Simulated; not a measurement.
Exchange couplings of CrWN2 (R3m)

```
Cr W N
1.0
     1.42846    0.82472    5.32955
    -1.42846    0.82472    5.32955
     0.00000   -1.64944    5.32955
Cr W N
1 1 2
Direct
  0.16791 0.16791 0.16791
  0.00161 0.00161 0.00161
  0.58305 0.58305 0.58305
  0.75263 0.75263 0.75263
```

Geometry: a structure from the Materials Project; nothing is relaxed.

Settings: PBE, 12×12×12 k mesh, Fermi–Dirac smearing of 0.03 eV. PAW means the program on its default frozen-core files. Site moments are integrated in spheres about the atoms. Start moments (μB): Cr1 1.4.

Site moments (μB): Cr1 1.41, W2 0.02, N3 0.01, N4 0.00. Cell moment 1.66 μB.

Couplings come from the force theorem (directions of the magnetic atoms constrained, all else relaxed) on a 12×12×12 mesh, with E = −Σ J e_i·e_j over ordered pairs of unit vectors, so positive J favours parallel moments.

```csv
pair,count,J PAW (meV)
Cr1–Cr at 2.86 Å,6,-18.30
Cr1–Cr at 4.95 Å,6,-3.65
Cr1–Cr at 5.58 Å,6,+0.15
Cr1–Cr at 5.71 Å,6,-2.12
Cr1–Cr at 6.27 Å,6,-0.17
Cr1–Cr at 6.89 Å,12,+0.04
Cr1–Cr at 7.56 Å,12,+0.86
Cr1–Cr at 7.99 Å,12,-0.12
Cr1–Cr at 8.48 Å,6,-0.57
Cr1–Cr at 8.57 Å,6,+4.19
Cr1–Cr at 8.95 Å,12,+0.23
Cr1–Cr at 9.82 Å,6,+0.18
Cr1–Cr at 9.90 Å,6,-0.61
Cr1–Cr at 10.23 Å,12,-0.19
Cr1–Cr at 10.30 Å,12,+0.06
Cr1–Cr at 10.62 Å,12,-0.10
```

Q: Is the state computed the order that its own couplings prefer?

A: Not by these couplings: some rotation of the moments lowers the energy, and mean field orders first at q = (0.000, 0.333, -0.333) in reciprocal cell vectors, among the points of this mesh, so no ordering temperature is read from this state.

The couplings come from one mesh, and their convergence in k wasn't tested.

They shouldn't be read as transferable Heisenberg parameters: they are taken about a state that they themselves reject, with itinerant moments.

The runs typed with the search for lower states off end where their start leads. Spin–orbit coupling is left out although heavy atoms are present. These are results for the start and cell typed. The real compound can order otherwise, in a larger cell, or not at all, since semilocal functionals at zero temperature often overstate magnetism.

Run time: the run behind this (4 atoms in its input) needed 7.2 min of wall time on 2 threads of Intel Xeon Platinum 8488C (Sapphire Rapids), with a peak memory of 1.9 GiB. Command: `dft run input.yaml --threads 2 --pin off --max-ram 6144MiB --backend cpu --events-out ev --progress --plain --runs-dir out`. The host was shared, and the program was a development build.
